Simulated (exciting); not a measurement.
Crystal: CsI.

```
Cs I
1.0
     0.00000    3.90508    3.90508
     3.90508    0.00000    3.90508
     3.90508    3.90508    0.00000
Cs I
1 1
Direct
  0.00000 0.00000 0.00000
  0.50000 0.50000 0.50000
```

The cell comes from a database or a generator and needn't be the stable form of this composition.

Base run:

- Program: exciting sodium
- Functional: PBEsol
- Potentials or basis: all-electron LAPW+lo, shipped species files, valence relativity iora*
- rgkmax: 9
- k mesh: 6 × 6 × 6
- Occupations: gaussian, width 0.05 eV
- Spin: no spin polarisation

Its results: band gap on the k mesh 3.79 eV, direct.

Task: The run is repeated on the same cell with these changes: functional from PBEsol to PBE; occupations from gaussian, width 0.05 eV to gaussian, width 0.02 eV. What comes out?

Result: Band gap on the k mesh 3.92 eV, direct.

Caveats: spin-orbit coupling is left out, which moves the levels of the heavy elements.

Wall-clock times with 2 atoms in the input: PBE single point, 4.5 min; PBEsol single point, 6.4 min. They ran on one thread of Arm Neoverse V2. Launch command: `OMP_NUM_THREADS=1 exciting_smp`. This isn't a like-for-like benchmark. The hosts were shared with other jobs, which can slow a run.
